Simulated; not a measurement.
A crystal relaxed with r2SCAN+rVV10 has space group P4/nmm:1 (No. 129) and a = 5.663 Å, c = 4.021 Å.

```tsv
atom	site	x	y	z
H	8i	0.0000	0.8509	0.8519
Xx	2c	0.0000	0.5000	0.5218
N	2a	0.0000	0.0000	0.0000
```

r2SCAN gives a direct gap of 4.95 eV at Γ. The HSE06 gap is direct at Γ: 5.60 eV. Meshes: r2SCAN 4×4×6, HSE06 4×4×4. r2SCAN's ε∞ is 3.0 along x and y, 2.9 along z.

**Question.** Which element is Xx?
A. I
B. Br
C. F
D. Cl

**Answer.** B. Xx is Br: a 12-atom cell of H₄NBr (P4/nmm) from a materials database. Around H lie 1 N at 1.03 Å and 1 Br at 2.39 Å; around Br lie 4 H at 2.39 Å; around N lie 4 H at 1.03 Å.

No spin polarisation and no zero-point or thermal motion.

Spin-orbit coupling is left out.

The meshes of the hybrids are coarse, so their gaps aren't converged to the digits shown.

For a response run the program warns that the ground state's bands aren't all converged, so ε∞ carries an extra error.

Time and hardware: 7 timed runs behind this (inputs of 12 atoms) needed 16 to 82 s of wall time each (median 33 s), on one NVIDIA H100 GPU, with 2 threads of AMD EPYC 7R13 (Zen 3). The hosts were shared with other jobs. The program was a development build.
